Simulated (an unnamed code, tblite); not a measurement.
BaCuTeF: GFN2-xTB, run from Python

These are simulated results from tblite 0.8.0, not measurements. The cell began as a database structure and was relaxed with r2SCAN in plane waves (unnamed code). It may be hypothetical. All runs are without spin polarisation.

The symmetry is P4/nmm (No. 129, tetragonal); a = 4.419 Å, c = 9.429 Å in the conventional setting, 23.01 Å³ an atom. Around Ba lie 4 F at 2.66 Å and 4 Te at 3.57 Å; around Cu lie 4 Te at 2.67 Å; around Te lie 4 Cu at 2.67 Å and 4 Ba at 3.57 Å; around F lie 4 Ba at 2.66 Å.

tblite solves periodic systems at the zone centre alone, so the script builds a cluster of 2×2×1 conventional cells (32 atoms), which folds in a coarse mesh of k points.

The script, run.py:

```python
import json
from ase import Atoms
from ase.build import make_supercell
from ase.units import Bohr, GPa, Hartree
from tblite.interface import Calculator

atoms = Atoms(['Ba', 'Ba', 'Cu', 'Cu', 'Te', 'Te', 'F', 'F'],
              cell=[[4.41888354, 0.0, 0.0], [0.0, 4.41888354, 0.0], [0.0, 0.0, 9.42876093]],
              scaled_positions=[[0.0, 0.5, 0.656710989], [0.5, 0.0, 0.343289011], [0.0, 0.0, 0.0], [0.5, 0.5, 0.0], [0.5, 0.0, 0.840240902], [0.0, 0.5, 0.159759098], [0.5, 0.5, 0.5], [0.0, 0.0, 0.5]],
              pbc=True)
cluster = make_supercell(atoms, [[2, 0, 0], [0, 2, 0], [0, 0, 1]])
calc = Calculator('GFN2-xTB', cluster.numbers, cluster.positions / Bohr, lattice=cluster.cell[:] / Bohr, periodic=cluster.pbc)
calc.set('temperature', 0.02 / Hartree)
calc.set('max-iter', 150)
res = calc.singlepoint()
levels = res.get('orbital-energies') * Hartree
nv = round(res.get('orbital-occupations').sum() / 2)
cells = len(cluster) // len(atoms)
out = {'energy_per_cell': res.get('energy') * Hartree / cells, 'homo': levels[nv - 1], 'lumo': levels[nv],
       'stress': (-res.get('virial') * Hartree / cluster.get_volume() / GPa).tolist(), 'charges': res.get('charges')[:len(atoms)].tolist(), 'electrons': 2 * nv / cells}
json.dump(out, open('results.json', 'w'))
for key, value in out.items():
    print(key, value)
```

Command: `python run.py`.

The log:

```
------------------------------------------------------------
  cycle        total energy    energy error   density error
------------------------------------------------------------
      1     -91.33919411238  -9.1425652E+01   7.0412665E-01
      2     -48.48077926080   4.2858415E+01   1.3613567E+00
      3     -93.36466117340  -4.4883882E+01   5.1970908E-01
      4     -98.14128647379  -4.7766253E+00   2.0819417E-01
      5     -98.51516512887  -3.7387866E-01   1.6886523E-01
      6     -96.98562525564   1.5295399E+00   2.7902028E-01
      7     -97.69165938596  -7.0603413E-01   1.7776020E-01
      8     -98.34788970275  -6.5623032E-01   1.2503283E-01
      9     -98.76025415901  -4.1236446E-01   9.6537669E-02
     10     -98.55677711481   2.0347704E-01   9.9657370E-02
     11     -98.69839111620  -1.4161400E-01   5.7485133E-02
     12     -98.72391718324  -2.5526067E-02   5.4781805E-02
     13     -98.75329511349  -2.9377930E-02   5.2048525E-02
     14     -98.80454404719  -5.1248934E-02   4.7523043E-02
     15     -98.84375813223  -3.9214085E-02   3.9233659E-02
     16     -98.83943766669   4.3204655E-03   4.1771684E-02
     17     -98.85667029792  -1.7232631E-02   3.4330360E-02
     18     -98.72884481245   1.2782549E-01   4.8405319E-02
     19     -98.77582401837  -4.6979206E-02   3.6210790E-02
     20     -98.86250838232  -8.6684364E-02   2.9278706E-02
     21     -98.86143525758   1.0731247E-03   2.0421433E-02
     22     -98.85409524010   7.3400175E-03   1.7015064E-02
     23     -98.85430489874  -2.0965864E-04   2.9011479E-02
     24     -98.83752259992   1.6782299E-02   3.2382131E-02
     25     -98.83343328871   4.0893112E-03   3.4151508E-02
     26     -98.82409048461   9.3428041E-03   3.3948636E-02
     27     -98.82766260117  -3.5721166E-03   3.1002272E-02
     28     -98.83578870329  -8.1261021E-03   2.7656723E-02
     29     -98.83540234352   3.8635977E-04   2.7357769E-02
     30     -98.83724103533  -1.8386918E-03   2.6840780E-02
     31     -98.84314780551  -5.9067702E-03   2.5183421E-02
     32     -98.84816471206  -5.0169065E-03   2.2460151E-02
     33     -98.85182432348  -3.6596114E-03   1.9975130E-02
     34     -98.85202865158  -2.0432810E-04   2.0082972E-02
     35     -98.85573723775  -3.7085862E-03   1.6855792E-02
     36     -98.85573154255   5.6952057E-06   1.6861845E-02
     37     -98.85582269053  -9.1147977E-05   1.6780131E-02
     38     -98.86092669351  -5.1040030E-03   1.0415159E-02
     39     -98.86359094186  -2.6642484E-03   4.2610953E-03
     40     -98.86407254400  -4.8160213E-04   6.6469214E-04
     41     -98.86407731421  -4.7702084E-06   5.9250240E-04
     42     -98.86407944280  -2.1285935E-06   7.3808440E-04
     43     -98.86407993497  -4.9216453E-07   5.8779536E-04
     44     -98.86407719791   2.7370570E-06   7.9787879E-04
     45     -98.86399075331   8.6444602E-05   1.9134378E-03
     46     -98.86400226456  -1.1511251E-05   1.7898097E-03
     47     -98.86396302209   3.9242464E-05   2.1578467E-03
     48     -98.86396683483  -3.8127320E-06   2.0654845E-03
     49     -98.86398261839  -1.5783567E-05   1.9130300E-03
     50     -98.86396342408   1.9194309E-05   2.0434808E-03
     51     -98.86402266468  -5.9240593E-05   1.4329842E-03
     52     -98.86405721816  -3.4553483E-05   9.6104714E-04
     53     -98.86406066905  -3.4508876E-06   9.0695873E-04
     54     -98.86406323869  -2.5696406E-06   8.5494474E-04
     55     -98.86407541559  -1.2176906E-05   6.0225398E-04
     56     -98.86408798840  -1.2572810E-05   1.5268493E-04
     57     -98.86407840553   9.5828717E-06   5.5395322E-04
     58     -98.86406787976   1.0525767E-05   8.0463216E-04
     59     -98.86408380515  -1.5925390E-05   4.3263358E-04
     60     -98.86408748210  -3.6769448E-06   2.5138780E-04
     61     -98.86408762692  -1.4481950E-07   2.3663488E-04
     62     -98.86408833709  -7.1017577E-07   1.5176125E-04
     63     -98.86408837197  -3.4880216E-08   6.7781397E-05
     64     -98.86408818849   1.8348221E-07   7.0489700E-05
     65     -98.86408823970  -5.1205504E-08   6.5883837E-05
     66     -98.86408818773   5.1966964E-08   7.0628638E-05
     67     -98.86408808818   9.9551372E-08   8.4804176E-05
     68     -98.86408818144  -9.3257654E-08   7.2829424E-05
     69     -98.86408457410   3.6073369E-06   3.1280536E-04
     70     -98.86408282970   1.7444035E-06   3.9580419E-04
     71     -98.86408291458  -8.4885741E-08   3.9272120E-04
     72     -98.86408377566  -8.6107494E-07   3.6871994E-04
     73     -98.86408612556  -2.3499060E-06   2.7090529E-04
     74     -98.86408741314  -1.2875722E-06   1.8460372E-04
     75     -98.86408794570  -5.3256665E-07   1.3085181E-04
     76     -98.86408820493  -2.5922547E-07   9.6718710E-05
     77     -98.86408840167  -1.9673800E-07   5.3980530E-05
     78     -98.86408839346   8.2066975E-09   5.6651714E-05
     79     -98.86408836144   3.2020182E-08   6.5843204E-05
     80     -98.86408836990  -8.4570502E-09   6.2905350E-05
     81     -98.86408839424  -2.4348708E-08   5.5583415E-05
     82     -98.86408842021  -2.5967367E-08   4.5503058E-05
     83     -98.86408846466  -4.4444235E-08   2.6381052E-05
     84     -98.86408797554   4.8911670E-07   1.3023869E-04
     85     -98.86408816701  -1.9147451E-07   1.0211840E-04
     86     -98.86408830106  -1.3404929E-07   7.7796181E-05
     87     -98.86408833534  -3.4280930E-08   7.0722259E-05
     88     -98.86408845826  -1.2291220E-07   3.2486054E-05
     89     -98.86408844179   1.6470580E-08   3.4933821E-05
     90     -98.86408843829   3.4919907E-09   3.6709459E-05
     91     -98.86408843783   4.6698290E-10   3.6739694E-05
     92     -98.86408843100   6.8317831E-09   4.0852126E-05
     93     -98.86408838243   4.8562441E-08   5.5285769E-05
     94     -98.86408834733   3.5101266E-08   6.4089887E-05
     95     -98.86408834245   4.8851092E-09   6.5081084E-05
     96     -98.86408833115   1.1300642E-08   6.8097231E-05
     97     -98.86408831429   1.6852596E-08   7.2202408E-05
     98     -98.86408832064  -6.3492251E-09   7.0484693E-05
     99     -98.86408841253  -9.1889845E-08   4.4423882E-05
    100     -98.86408846975  -5.7214692E-08   1.7595800E-05
------------------------------------------------------------

energy_per_cell -672.5572188243696
homo -8.721875955301806
lumo -8.67334763530008
stress [[-1.5321247882786322, -4.781684150430451e-06, 8.637311863776387e-07], [-4.781684150583433e-06, -1.5321248342621017, -8.642916960593809e-07], [8.637311864668176e-07, -8.642916958874316e-07, -2.9676617236773146]]
charges [0.5027736065393624, 0.5027569159775478, -0.11232266051708933, -0.11234096221753043, -0.04120683596520046, -0.04120505110639447, -0.3492434673203084, -0.34925020336826185]
electrons 52.0
```

The cycle table is in hartree for the whole cluster, and the lines after it are in eV (the energy for one cell). The printed stress is in GPa and positive in compression, and the pressure is its mean diagonal.

GFN2-xTB gives a gap of 0.05 eV. On the same cell, plane-wave PBE (unnamed code, 6×6×4 k points and the special points) gives a gap of 0.95 eV and r2SCAN a gap of 1.23 eV; on shared hosts these took about 31 and 66 core-seconds on the 8-atom cell. Spin-orbit coupling, left out in all these runs, can cut or reorder the gap by tenths of an eV, up to about 1 eV with Pb or Bi. This method closes a gap that PBE finds, a failure in kind.

The same script was run on cells scaled at fixed shape and fractional coordinates:

| volume (Å³/atom) | energy (meV/atom) | pressure (GPa, positive in compression) | gap (eV) |
| --- | --- | --- | --- |
| 20.25 | -20.8 | 0.52 | 0.70 |
| 21.63 | -16.6 | -1.54 | 0.20 |
| 23.01 | 0.0 | -2.01 | 0.05 |
| 24.39 | 21.1 | -2.64 | 0.00 |
| 25.78 | 47.7 | -3.44 | 0.00 |

The pressure crosses zero near 20.6 Å³/atom, but the curve is too rough for a fit.

xTB was fitted mostly to molecules, and a small cluster samples few k points, so gaps, pressures and kinks along a curve can be far from a solid's.

Spin-orbit coupling is left out, which matters wherever the heavy atoms make up the band edges.
